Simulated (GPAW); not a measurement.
The system is WS2 (Tungstenite).

```
W S
1.0
     3.18000    0.00000    0.00000
    -1.59000    2.75396    0.00000
     0.00000    0.00000   12.50000
W S
2 4
Direct
  0.66667 0.33333 0.75000
  0.33333 0.66667 0.25000
  0.66667 0.33333 0.37500
  0.33333 0.66667 0.87500
  0.66667 0.33333 0.12500
  0.33333 0.66667 0.62500
```

- Program: GPAW 26.7.0
- Task: relaxation of cell and atoms
- Functional: revPBE
- Dispersion: D4
- Potentials or basis: the program's PAW data sets (release 1.2.1) made for this functional
- Cutoff: 600 eV
- Basis: pw
- k mesh: 6 × 6 × 2
- Occupations: fermi-dirac, width 0.05 eV
- Spin: no spin polarisation

At the start: pressure -2.5 GPa; volume 18.24 Å³/atom.

Problem. How do energy, volume and symmetry change on relaxing?

Solution. Over 11 steps the energy falls by 18.3 meV/atom and the volume is 16.86 Å³/atom (-7.6 %); space group P6_3/mmc (No. 194, to 0.05 Å).

Step by step:
```
step  energy change (eV)  largest force (eV/Å)  pressure (GPa)  volume (Å³)
   1              0.0000                0.2512           -2.51       109.47
   2             -0.0072                0.2063           -2.57       109.25
   3             -0.0502                0.1692           -2.43       106.45
   4             -0.0562                0.1480           -1.83       105.74
   5             -0.0659                0.0240            0.08       104.19
   6             -0.0684                0.0911            0.52       103.94
   7             -0.0757                0.2270            1.28       103.36
   8             -0.0862                0.3247            1.82       102.51
   9             -0.0998                0.3144            1.82       101.30
  10             -0.1073                0.1652            0.92       101.00
  11             -0.1098                0.0212            0.05       101.19
```

Final structure:
```xyz
6
Lattice="3.1418 0.0000 0.0000 -1.5709 2.7209 0.0000 0.0000 0.0000 11.8369" Properties=species:S:1:pos:R:3 pbc="T T T"
W     1.5709    0.9070    8.8777
W     0.0000    1.8139    2.9592
S     1.5709    0.9070    4.5381
S     0.0000    1.8139   10.4566
S     1.5709    0.9070    1.3803
S     0.0000    1.8139    7.2988
```

Caveat: the k mesh is coarse; the real-space grid changes only in steps as the cell moves.

Run time: a run of the revPBE+D4 cell relaxation behind this (6 atoms in its input) took 11 min of wall time on one thread of AMD EPYC 7R43 (Zen 3). The host was shared, so the time is rough.
